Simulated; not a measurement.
CrCl3: single point with PBEsol

The system is CrCl3.

```
CELL_PARAMETERS angstrom
2.99806 1.73093 5.96174
-2.99806 1.73093 5.96174
0.00000 -3.46186 5.96174
ATOMIC_POSITIONS crystal
Cr 0.33347 0.33347 0.33347
Cr 0.66653 0.66653 0.66653
Cl 0.92562 0.28101 0.56935
Cl 0.43065 0.07438 0.71899
Cl 0.07438 0.71899 0.43065
Cl 0.28101 0.56935 0.92562
Cl 0.71899 0.43065 0.07438
Cl 0.56935 0.92562 0.28101
```

The cell is a database's computed one.

```json
{
  "Program": "unnamed code",
  "Task": "single point",
  "Functional": "PBEsol",
  "Potentials or basis": "built-in PAW",
  "Cutoff": "420 eV (not typed: the program's choice for these potentials)",
  "k mesh": "6 × 6 × 6",
  "Occupations": "fermi-dirac, width 0.05 eV",
  "Spin": "collinear spin, ferromagnetic start",
  "Starting moments": "[3.0, 3.0, 0.0, 0.0, 0.0, 0.0, 0.0, 0.0] μB"
}
```

The pressure is -1.9 GPa, the largest force is 0.330 eV/Å and the band gap on the k mesh is 1.57 eV, indirect (least direct gap 1.62 eV). The net moment is 6.00 μB per cell, the absolute moment is 6.58 μB per cell and the site moments are Cr +2.65; Cl -0.01 μB.

Forces on the atoms (eV/Å):
```
Cr   0.000  0.000 -0.010
Cr   0.000  0.000  0.010
Cl  -0.084  0.150  0.281
Cl   0.088  0.148 -0.281
Cl   0.084 -0.150 -0.281
Cl   0.172 -0.002  0.281
Cl  -0.172  0.002 -0.281
Cl  -0.088 -0.148  0.281
```

Stress tensor (GPa, compression positive):
```
-2.01  0.00  0.00
 0.00 -2.01  0.00
 0.00  0.00 -1.73
```

Levels at points of the mesh, in eV from the valence-band top:
Spin up:
```
              k point  band 36  band 37  band 38  band 39  band 40  band 41
   (0.00, 0.00, 0.00)    -0.49    -0.25    -0.25     1.74     1.74     1.92
  (0.00, 0.00, -0.50)    -0.29    -0.24     0.00     1.65     1.74     1.79
 (0.00, -0.50, -0.50)    -0.27    -0.19    -0.05     1.57     1.72     1.79
(-0.50, -0.50, -0.50)    -0.32    -0.22    -0.22     1.62     1.62     1.91
```
Spin down:
```
              k point  band 29  band 30  band 31  band 32  band 33  band 34  band 35  band 36
   (0.00, 0.00, 0.00)    -1.53    -1.41    -1.31    -1.31     2.14     2.14     2.21     2.21
  (0.00, 0.00, -0.50)    -1.90    -1.67    -1.52    -1.34     1.89     1.95     2.31     2.39
 (0.00, -0.50, -0.50)    -2.04    -1.73    -1.58    -1.36     1.94     1.97     2.26     2.34
(-0.50, -0.50, -0.50)    -1.66    -1.66    -1.37    -1.37     2.15     2.15     2.19     2.32
```

Run time: 18 s on 4 threads of Arm Neoverse V2, with other jobs on the host, peak memory 0.88 GiB.

Caveat: only a ferromagnetic start was run, and an antiferromagnetic order may lie lower in energy; the PAW data sets come from PBE, with cores solved anew for the run's functional, which leaves a small shift of forces and pressure. A k mesh can miss the band edges.
